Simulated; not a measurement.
# CrPdO2 (R-3m): a series of runs

One crystal, CrPdO2, is run at these levels: PBE; tasks: single point.

All numbers are computed with an electronic-structure code; they aren't measurements. Logs are shortened: lines on timing, memory, paths and dates and some standing lists are left out, and cuts for length are marked.

## (1) The crystal as given

Symmetry: R-3m, No. 166, trigonal system. Conventional cell: a = 2.944 Å, b = 2.944 Å, c = 18.058 Å, α = 90.00°, β = 90.00°, γ = 120.00°. Pd (site symmetry -3m) has 2 O at 2.01 Å as nearest neighbours. Around Cr (site symmetry -3m) lie 6 O at 1.97 Å. Around O (site symmetry 3m) lie 3 Cr at 1.97 Å and 1 Pd at 2.01 Å.

The cell is a database's computed one.

## (2) Single point, PBE, collinear spin, ferromagnetic start

input.yaml

```yaml
crystal:
  lattice:
    - [1.4720562901, 0.8498920953, 6.0193976397]
    - [-1.4720562901, 0.8498920953, 6.0193976397]
    - [0.0, -1.6997841907, 6.0193976397]
  atoms:
    - { symbol: Pd, position: [0.0, 0.0, 0.0] }
    - { symbol: Cr, position: [0.5, 0.5, 0.5], spin: 3.0 }
    - { symbol: O, position: [0.11132591, 0.11132591, 0.11132591] }
    - { symbol: O, position: [0.88867409, 0.88867409, 0.88867409] }
hamiltonian:
  xc: pbe
  pseudopotentials: { kind: paw }
magnetization:
  spin_polarized: true
kpoints:
  mp_grid: { grid: [10, 10, 10] }
scf:
  occupations: { method: gaussian, width: 0.015 }
output:
  forces: true
  stress: true
  eigenvalues: true
```

Potentials or basis: built-in PAW.

Started as:

```sh
$ dft run input.yaml --threads 2 --pin off --max-ram 5632MiB --backend cpu --events-out ev --progress --plain --runs-dir out
```

The log of the run:

```text
Warning: RAYON_NUM_THREADS=2 ignored (pool sized by the plan → 2); use --threads N
basis.fft_grid_basis auto: the FFT boxes are laid along the combinations [[1, 0, -1], [0, 1, -1], [0, 0, 1]] of the cell's own vectors, 2.944, 2.944 and 6.255 Å long. The dense box has 20×20×45 points. Along the cell's own vectors, as sized, it would have 45×45×45, 5.06 times as many. Of the 12 symmetry operations that the crystal satisfies within crystal.symmetry.tolerance (time reversal apart; of a slab, those that keep its plane) the dense box along the cell's own vectors carries 12, and the one as laid loses 8 of those. basis.fft_grid_basis: typed keeps the cell's own vectors: state it where this run's energies or levels are differenced outside the engine with another run's, or held beside a run that keeps those vectors.
Engine: dft, x86_64-unknown-linux-gnu
Pseudopotentials: kind: paw
Pseudopotential: Pd, paw, valence charge 18, recommended cutoff 420 eV (normal), Pd.paw
Pseudopotential: Cr, paw, valence charge 14, recommended cutoff 420 eV (normal), Cr.paw
Pseudopotential: O, paw, valence charge 6, recommended cutoff 420 eV (normal), O.paw
Functional definition: PBE
  parameter kappa = 0.804
  parameter beta = 0.06672455060314922
  exchange = pbe_x(kappa = kappa, mu = beta*pi^2/3)
  correlation = pbe_c(beta = beta)
Crystal: 4 atoms, lattice volume = 45.185 Å³
Basis set: ecut = 420 eV, 885 PW (Γ), FFT grids on a1−a3, a2−a3, a3, exchange–correlation on 40×40×90 points (8 copies of the dense FFT grid, shifted against one another)
Bands: 29, of which v1, the nominal top of the filled ones, is band 22 counted from 1 (21 counted from 0)
Symmetry: 12 space group operations
Space group: R-3m (ITA 166), of the structure as read, at distance tolerance 3.6e-5 Å
Magnetic group: BNS 166.97 (UNI 1327), of the structure as read, at distance tolerance 3.6e-5 Å
k-points: 116 of 1000
Non-local potential: Pd, projectors of the file, l = 0: 2, l = 1: 2, l = 2: 2, l = 3: 1
Non-local potential: Cr, projectors of the file, l = 0: 3, l = 1: 2, l = 2: 3, l = 3: 1
Non-local potential: O, projectors of the file, l = 0: 2, l = 1: 2, l = 2: 1
PAW form: soft (Blöchl's): semilocal exchange-correlation on the pseudo side does not see the compensation charge
PAW one-centre angular grid: Pd, 590 points (default); XC on 64 Gauss nodes
PAW one-centre angular grid: Cr, 590 points (default); XC on 64 Gauss nodes
PAW one-centre angular grid: O, 110 points (default); XC on 64 Gauss nodes
Initial density: superposition of atomic densities (chi_scale 0.1, normalization cell, long waves kept (reshape's long-wave potential 0.23 eV rms))
Starting moments: Σ|m| = 3 μB on 1 of 4 sites
Initial wavefunctions: pseudopotential atomic-orbital guess
Functional: x = pbe(κ = 0.804, μ = 0.2195149727645171), c = pbe(β = 0.06672455060314922)
SCF iter   1: F=—  HF=-11487.028630 eV  |F-HF|=—  |Δ(HF+E_count)|=         —  Δρ=7.12e-2 (↑7.12e-2 ↓5.61e-2)  dr2=6.92e0  dr2_m=3.00e-1  M=2.740 μB ∫|m|=3.004 μB  β_m=0.30  ethr=3.10e-3  ⟨swp⟩=5.3  Hψ=23918  notcnv=0
Mixer restart at iter 1: flushing history
preconditioner: auto → Kerker (q_TF=auto, 2.716 Å⁻¹)  [metal: Δε(μ)=0.007 eV  Ē_g=10.440 eV  σ=0.015 eV  W_gap=0.26  n_scr=16 (ndim 8)  ℏωp=29.2 eV  f_vac=0.000  D(μ)=1.56/eV (n_scr^D=10)]
spin=Collinear: Kerker preconditioning applied to the charge; magnetization (m = ρ↑ − ρ↓) channel mixes plain (no charge-response kernel on spin).
SCF iter   2: F=—  HF=-11486.197779 eV  |F-HF|=—  |Δ(HF+E_count)|=   8.31e-1  Δρ=4.07e-2 (↑4.07e-2 ↓3.51e-2)  dr2=1.39e0  dr2_m=1.79e-1  M=2.804 μB ∫|m|=3.054 μB  β_m=0.45  ethr=3.10e-3  ⟨swp⟩=2.0  Hψ=11148  notcnv=0  defer=383
SCF iter   3: F=—  HF=-11485.931592 eV  |F-HF|=—  |Δ(HF+E_count)|=   2.66e-1  Δρ=1.43e-2 (↑1.43e-2 ↓1.38e-2)  dr2=1.65e-1  dr2_m=2.41e-2  M=2.804 μB ∫|m|=3.005 μB  β_m=0.58  ethr=3.10e-3  ⟨swp⟩=2.0  Hψ=9501  notcnv=0  defer=373
SCF iter   4: F=—  HF=-11485.918321 eV  |F-HF|=—  |Δ(HF+E_count)|=   1.33e-2  Δρ=4.39e-3 (↑4.39e-3 ↓2.73e-3)  dr2=1.37e-2  dr2_m=8.42e-4  M=2.794 μB ∫|m|=2.964 μB  β_m=0.73  ethr=3.75e-4  ⟨swp⟩=2.6  Hψ=12127  notcnv=0  defer=370
SCF iter   5: F=—  HF=-11485.920165 eV  |F-HF|=—  |Δ(HF+E_count)|=   1.84e-3  Δρ=1.76e-3 (↑1.76e-3 ↓1.26e-3)  dr2=1.81e-3  dr2_m=1.96e-4  M=2.803 μB ∫|m|=2.964 μB  β_m=0.67  ethr=3.11e-5  ⟨swp⟩=2.3  Hψ=12651  notcnv=0  defer=371
SCF iter   6: F=—  HF=-11485.919871 eV  |F-HF|=—  |Δ(HF+E_count)|=   2.94e-4  Δρ=4.99e-4 (↑4.99e-4 ↓4.01e-4)  dr2=2.11e-4  dr2_m=2.53e-5  M=2.804 μB ∫|m|=2.962 μB  β_m=0.84  ethr=4.10e-6  ⟨swp⟩=2.0  Hψ=11679  notcnv=0  defer=371
SCF iter   7: F=—  HF=-11485.919978 eV  |F-HF|=—  |Δ(HF+E_count)|=   1.08e-4  Δρ=2.30e-4 (↑2.30e-4 ↓2.17e-4)  dr2=1.10e-4  dr2_m=2.70e-7  M=2.804 μB ∫|m|=2.962 μB  β_m=0.91  ethr=4.80e-7  ⟨swp⟩=2.0  Hψ=10401  notcnv=0  defer=371
SCF iter   8: F=—  HF=-11485.919978 eV  |F-HF|=—  |Δ(HF+E_count)|=   3.57e-7  Δρ=8.36e-5 (↑7.11e-5 ↓8.36e-5)  dr2=1.78e-5  dr2_m=2.21e-7  M=2.804 μB ∫|m|=2.961 μB  β_m=0.94  ethr=2.50e-7  ⟨swp⟩=2.1  Hψ=8788  notcnv=0  defer=371
SCF iter   9: F=—  HF=-11485.920610 eV  |F-HF|=—  |Δ(HF+E_count)|=   6.32e-4  Δρ=5.71e-5 (↑5.71e-5 ↓3.25e-5)  dr2=1.74e-6  dr2_m=3.63e-7  M=2.804 μB ∫|m|=2.961 μB  β_m=0.97  ethr=4.04e-8  ⟨swp⟩=2.0  Hψ=9593  notcnv=0  defer=371
SCF iter  10: F=—  HF=-11485.920610 eV  |F-HF|=—  |Δ(HF+E_count)|=   1.91e-7  Δρ=1.07e-5 (↑1.07e-5 ↓7.53e-6)  dr2=1.45e-7  dr2_m=5.78e-9  M=2.804 μB ∫|m|=2.961 μB  β_m=0.99  ethr=3.96e-9  ⟨swp⟩=2.0  Hψ=10056  notcnv=0  defer=371
SCF iter  11: F=—  HF=-11485.920610 eV  |F-HF|=—  |Δ(HF+E_count)|=   6.32e-8  Δρ=4.38e-6 (↑4.38e-6 ↓2.27e-6)  dr2=2.43e-8  dr2_m=8.27e-10  M=2.804 μB ∫|m|=2.961 μB  β_m=0.99  ethr=3.30e-10  ⟨swp⟩=2.3  Hψ=10000  notcnv=0  defer=371
SCF iter  12: F=-11485.920610 eV  HF=-11485.920610 eV  |F-HF|=1.88e-8  |Δ(HF+E_count)|=   3.97e-9  Δρ=3.15e-6 (↑3.15e-6 ↓1.63e-6)  dr2=1.98e-8  dr2_m=3.18e-10  M=2.804 μB ∫|m|=2.961 μB  ethr=5.52e-11  ⟨swp⟩=6.9  Hψ=22966  notcnv=0
SCF 1 converged in 12 iterations: F = -11485.920610 eV  dr2 = 1.98e-8
SCF converged after 12 iterations
Magnetization: 2.8038 μB (23.4019 up, 20.5981 down)
Absolute magnetization: 2.9622 μB (∫|ρ↑−ρ↓|, with the PAW one-centre terms)
Spin contamination: 0.1345 ħ² per cell (⟨S²⟩ above its minimum at these occupations)
Per-site moments (μB) at R_I (Å): [(-0.027209140871555775, 0.8292672133656752), (2.311187214621825, 0.8133653653747266), (0.00694634246230537, 0.8133653653747266), (0.006946342462305286, 0.8133653653747266)]
Free energy (F): -11485.920610 eV
Harris-Foulkes:  -11485.920610 eV  (|F-HF|=1.88e-8)
Internal energy: -11485.920413 eV  (E = F + TS)
E sigma→0 (E₀):  -11485.920512 eV
Entropy (-TS):   -0.000197 eV (-0.049 meV/atom)
Fermi energy:    13.758515 eV
--- Per-component energies (eV) ---
  E_band       = -428.286085
  E_kinetic    = 1204.117358
  E_local      = -4202.471337  (includes V_loc(G=0)·N_el)
  E_nonlocal   = 395.521294
  E_hartree    = 1695.082874
  E_xc         = -453.638587
  E_vxc        = -575.065087  (∫ρ·V_xc dr)
  E_paw        = -5262.708879  (= ΣΔE_a)
  E_vpaw       = -640.559543  (= ΣTr[D̂ρ^β])
  E_aug_tail   = 0.005635  (compensation charges beyond the density's cutoff)
  E_ewald      = -4861.828773
  E_smearing   = -0.000197  (= −TS)
  E_closure    = -0.000000  (closes the sum)
  Σ components = -11485.920610   (vs F -11485.920610, Δ=0.00e0)
--- Forces (eV/Å), atoms counted from 1 ---
  atom   1  Pd    -0.00000000     0.00000000    -0.00000000
  atom   2  Cr    -0.00000000     0.00000000    -0.00000000
  atom   3  O      0.00000000    -0.00000000     0.14596368
  atom   4  O     -0.00000000     0.00000000    -0.14596368
  max |Σ_I F_I| component: 5.55e-17 eV/Å
--- Stress (GPa, compression-positive) ---
        3.463128       0.000000       0.000000
        0.000000       3.463128      -0.000000
        0.000000      -0.000000       4.053100
  P = ⅓ Tr σ = 3.6598 GPa (36.598 kbar)
--- Band table (eV; the first three rows and the last of 232) ---
  k-point 0 ↑: bands = ["-70.4912", "-59.3205", "-36.6101", "-35.9540", "-35.9540", "-30.6706", "-30.5980", "-30.5980", "-6.6968", "-5.0659", "5.4309", "7.7459", "7.7459", "9.1371", "9.7929", "10.8823", "10.8823", "11.4518", "11.4518", "12.1298", "12.1298", "12.6199", "12.6199", "13.0190", "16.5469", "16.7889", "16.7889", "19.7337", "22.4630"]
  k-point 1 ↑: bands = ["-70.4899", "-59.3182", "-36.6084", "-35.9681", "-35.9575", "-30.6669", "-30.6183", "-30.6024", "-6.5919", "-5.0817", "5.5613", "7.4993", "7.8206", "9.2591", "10.0189", "10.4267", "10.5870", "11.3849", "11.6172", "12.0320", "12.1397", "12.7177", "12.8497", "13.0572", "16.5037", "16.7261", "16.7447", "20.2429", "22.6981"]
  k-point 2 ↑: bands = ["-70.4865", "-59.3123", "-36.6040", "-36.0047", "-35.9668", "-30.6715", "-30.6569", "-30.6140", "-6.3076", "-5.1256", "5.9108", "7.0982", "8.0132", "8.8965", "10.0135", "10.0650", "10.3825", "11.3422", "11.8176", "12.0272", "12.1639", "12.8284", "13.2066", "13.2265", "16.1110", "16.5920", "17.0546", "21.3615", "23.3281"]
  k-point 115 ↓: bands = ["-70.5167", "-56.4386", "-36.6189", "-35.9880", "-35.9880", "-27.8318", "-27.7813", "-27.7813", "-6.4383", "-5.2623", "7.0227", "8.0371", "8.3876", "8.3876", "9.1586", "10.2794", "10.2794", "11.4195", "11.4195", "12.9991", "12.9991", "15.4298", "15.4298", "16.3488", "17.7752", "17.8342", "17.8342", "18.9591", "22.9877"]
```

Wall time 7.7 s (2 threads of Intel Xeon Platinum 8488C (Sapphire Rapids), shared host); peak memory 0.56 GiB.

Results:

```yaml
Free_energy: -11485.9206 eV
Pressure: 3.7 GPa
Largest_force: 0.146 eV/Å
Band_gap_on_the_k_mesh: none (metal or under the smearing width)
Net_moment: 2.80 μB per cell
Absolute_moment: 2.96 μB per cell
Site_moments: Pd -0.03; Cr +2.31; O +0.01 μB
```

Forces on the atoms (eV/Å):
```
Pd   0.000  0.000  0.000
Cr   0.000  0.000  0.000
O    0.000  0.000  0.146
O    0.000  0.000 -0.146
```

Caveat: the pressure holds a Pulay correction of +0.6 GPa for the finite cutoff; a cell with one magnetic atom can't hold antiferromagnetic order, which such compounds often take; semilocal functionals often make such compounds metallic where correlation or magnetic order opens a gap, which also shifts bond lengths. With open d or f shells a metallic result of PBE can be an artefact of self-interaction; +U or a hybrid may open a gap.

## (3) Single point, PBE, collinear spin, ferromagnetic start

Edit input.yaml of step 2 so:

```diff
@@ -18,3 +18,3 @@
 scf:
-  occupations: { method: gaussian, width: 0.015 }
+  occupations: { method: gaussian, width: 0.016 }
 output:
```

Potentials or basis: built-in PAW.

Started as:

```sh
$ dft run input.yaml --threads 2 --pin off --max-ram 5632MiB --backend cpu --events-out ev --progress --plain --runs-dir out
```

Run time: 8.2 s. Hardware: 2 threads of Intel Xeon Platinum 8488C (Sapphire Rapids), shared host; peak memory 0.57 GiB.

The run converged. Its results:

- Free energy: -11485.9206 eV
- Pressure: 3.7 GPa
- Largest force: 0.146 eV/Å
- Band gap on the k mesh: none (metal or under the smearing width)
- Net moment: 2.80 μB per cell
- Absolute moment: 2.96 μB per cell
- Site moments: Pd -0.03; Cr +2.31; O +0.01 μB

Forces in eV/Å, atoms in the order of the input:
```
Pd   0.000  0.000  0.000
Cr   0.000  0.000  0.000
O    0.000  0.000  0.146
O    0.000  0.000 -0.146
```

Stress tensor (GPa, compression positive):
```
3.46 0.00 0.00
0.00 3.46 0.00
0.00 0.00 4.05
```

Levels at points of the mesh, in eV from the Fermi level:
Spin up:
```csv
k point,band 19,band 20,band 21,band 22,band 23,band 24,band 25,band 26,band 27,band 28
"(0.00, 0.00, 0.00)",-2.31,-1.63,-1.63,-1.14,-1.14,-0.74,2.79,3.03,3.03,5.98
"(0.00, 0.00, -0.50)",-1.35,-1.21,-0.59,-0.45,-0.37,0.72,2.44,2.74,3.47,7.53
"(0.00, -0.50, -0.50)",-1.61,-1.35,-0.59,-0.45,-0.41,0.67,2.71,2.98,3.39,8.42
"(-0.50, -0.50, -0.50)",-2.29,-1.31,-1.31,-0.75,-0.75,-0.21,2.78,2.78,4.00,4.79
```
Spin down:
```
              k point  band 19  band 20  band 21  band 22  band 23  band 24
   (0.00, 0.00, 0.00)    -2.34    -1.39    -1.39     1.66     1.69     1.69
  (0.00, 0.00, -0.50)    -1.20    -0.49     0.73     1.16     2.67     2.68
 (0.00, -0.50, -0.50)    -1.49    -0.49     0.12     1.87     2.69     2.73
(-0.50, -0.50, -0.50)    -2.34    -0.76    -0.76     1.67     1.67     2.59
```

Caveat: the pressure holds a Pulay correction of +0.6 GPa for the finite cutoff; a cell with one magnetic atom can't hold antiferromagnetic order, which such compounds often take; semilocal functionals often make such compounds metallic where correlation or magnetic order opens a gap, which also shifts bond lengths.
